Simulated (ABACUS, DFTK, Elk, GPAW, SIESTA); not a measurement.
Cost and result for the equilibrium volume of GaSb

**What was measured.** The equilibrium volume of GaSb (F-43m) is reported as 28.32 Å³/atom at 300 K (a printed reference work). The runs below try to reproduce it.

```
Sb Ga
1.0
     0.00000    3.05900    3.05900
     3.05900    0.00000    3.05900
     3.05900    3.05900    0.00000
Sb Ga
1 1
Direct
  0.75000 0.75000 0.75000
  0.00000 0.00000 0.00000
```

| rung | level | program and potentials | cutoff (eV) | k mesh | smearing | core time | chip | equilibrium volume (Å³/atom) | miss | notes |
| --- | --- | --- | --- | --- | --- | --- | --- | --- | --- | --- |
| GGA + dispersion | BP86+D4 | GPAW, PAW data sets generated for this functional | 600 | 6 × 6 × 6 | fermi-dirac 0.05 | 39 s | Intel Xeon 6975P-C Granite Rapids | 27.73 | -2.1 % | - |
| GGA | PBEsol | GPAW, PAW data sets generated for this functional | 600 | 6 × 6 × 6 | fermi-dirac 0.05 | 66 s | Intel Xeon Platinum 8488C Sapphire Rapids | 28.59 | +1.0 % | - |
| GGA | PBEsol | ABACUS, PseudoDojo NC SR 0.4.1 PBEsol standard, plane waves | 1102 | 8 × 8 × 8 | fermi-dirac 0.05 | - | AMD EPYC 7R43 Zen 3 | 28.58 | +0.9 % | - |
| GGA | PBE | ABACUS, PseudoDojo NC SR 0.4.1 PBE standard, plane waves | 1102 | 8 × 8 × 8 | fermi-dirac 0.05 | - | Intel Xeon Platinum 8175M Skylake/Cascade Lake | 30.04 | +6.1 % | - |
| GGA | PBE | SIESTA, files PseudoDojo sr-pbe-0.4.1-standard, DZP (energy shift 0.003 Ry; two zetas on semicore shells) | - | 8 × 8 × 8 | fermi-dirac 0.05 | - | Arm Neoverse V1 | 30.14 | +6.4 % | atomic basis; noisy fit |
| LDA | LDA | SIESTA, files PseudoDojo sr-lda-0.4.1-standard, DZP (energy shift 0.003 Ry; two zetas on semicore shells) | - | 8 × 8 × 8 | fermi-dirac 0.05 | - | Intel Xeon Platinum 8375C Ice Lake | 27.71 | -2.2 % | atomic basis |
| GGA + dispersion | PBE+D3(BJ) | SIESTA, files PseudoDojo sr-pbe-0.4.1-standard, DZP (energy shift 0.003 Ry; two zetas on semicore shells) | - | 8 × 8 × 8 | fermi-dirac 0.05 | - | Intel Xeon Platinum 8259CL Skylake/Cascade Lake | 28.84 | +1.8 % | atomic basis; noisy fit |
| GGA | PBEsol | DFTK, PseudoDojo SR PBEsol 0.4.1 standard (PBEsol) | 1088 | 8 × 8 × 8 | fermi-dirac 0.05 | - | AMD EPYC 9R45 Zen 5 | 28.58 | +0.9 % | - |
| GGA | PBEsol | Elk, all-electron APW+lo, large basis | - | 8 × 8 × 8 | fermi-dirac 0.05 | - | Arm Neoverse V2 | 28.55 | +0.8 % | - |

Times are single runs on shared hosts and different chips, so they are rough; meshes, cutoffs and the tasks' sizes weigh on the time. Task: equation of state. All rows: no spin polarisation. Smearing widths are in eV. For a metal such meshes aren't converged. Meshes differ between rows, which moves values too. Meshes are those of the run's cell of 2 atoms unless a note names another. The cell shown, of 28.62 Å³ an atom, is the runs' start and not the measured value. Misses use the values as printed. Runs on faulty files, with rough fits or with known faults for this quantity aren't shown. No row holds spin-orbit coupling.

By rung: GGA + dispersion 27.73; GGA 28.55 to 30.04; LDA in atomic bases 27.71; GGA in atomic bases 30.14; GGA + dispersion in atomic bases 28.84 (Å³/atom). Measured: 28.32 Å³/atom at 300 K (a printed reference work). Closest, coarse meshes and atomic bases left aside, is PBEsol with Elk, all-electron APW+lo, large basis (+0.8 %), and PBE misses by +6.1 % on plain settings. The runs are for a static lattice, while measurements hold temperature and zero-point motion.
